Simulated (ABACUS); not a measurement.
# NiO2 under changes of volume

One of the cells (10.348 Å³/atom); the others are scaled copies at fixed shape and fractional positions:

```xyz
3
Lattice="2.4377 -1.4070 0.0000 2.4377 1.4070 0.0000 -1.6073 0.0000 4.5253" Properties=species:S:1:pos:R:3 pbc="T T T"
Ni    0.0000    0.0000    0.0000
O     0.0413    0.0000    3.4800
O     3.2268    0.0000    1.0453
```

| Item | Value |
| --- | --- |
| Program | ABACUS 3.10.1 |
| Functional | PBE |
| Potentials or basis | PseudoDojo NC SR 0.4.1 PBE standard |
| Cutoff | 1333 eV |
| Density cutoff | 5333 eV |
| Basis | plane waves |
| k mesh | 11 × 11 × 6 |
| Occupations | fermi-dirac, width 0.05 eV |
| Spin | collinear spin, ferromagnetic start |
| Starting moments | [1.0, 0.0, 0.0] μB |

```tsv
volume (Å³/atom)	energy over the lowest point (meV/atom)	pressure (GPa)	gap on the mesh (eV)	largest force (eV/Å)
9.727	0.00	0.7	0.73	1.171
9.934	1.75	-3.4	0.71	1.392
10.141	?	?	?	?
10.348	19.61	-10.2	0.67	1.784
10.555	34.65	-13.1	0.65	1.955
10.762	53.15	-15.6	0.64	2.111
10.969	74.72	-17.8	0.62	2.254
```

Q: What does the run at 10.141 Å³/atom give?

A: Energy over the lowest point 8.48 meV/atom; pressure -7.0 GPa; gap on the mesh 0.69 eV; largest force 1.596 eV/Å.

Worked out: A Birch-Murnaghan fit of order 3 (a polynomial in V^(-2/3)) to the other rows has its minimum at 9.76 Å³/atom with B0 = V·E''(V) = 200 GPa and B' = 4.7 at fixed shape and positions, which overstates the stiffness. It gives 8.48 meV/atom at 10.141 Å³/atom, against the run's 8.48, and -dE/dV = -7.0 GPa, against -7.0. A straight line through the other rows of the gap, of slope -0.911 eV per unit of ln V, gives 0.69 eV, against the run's 0.69.

Energies are extrapolated to zero smearing.

Caveats: an odd mesh through Γ misses points on the zone boundary, where band edges often lie; forces of over 1 eV/Å show positions far from the minimum, so gaps and moduli don't describe the material at rest.

Run times: 7 timed runs behind this (PBE equation of state; inputs of 3 atoms) needed 94 s to 1.7 min of wall time each (median 96 s), on 4 MPI ranks of Intel Xeon 6975P-C (Granite Rapids). Launch command: `OMP_NUM_THREADS=1 mpirun -np 4 abacus > log`. The hosts were shared, so the times are rough.
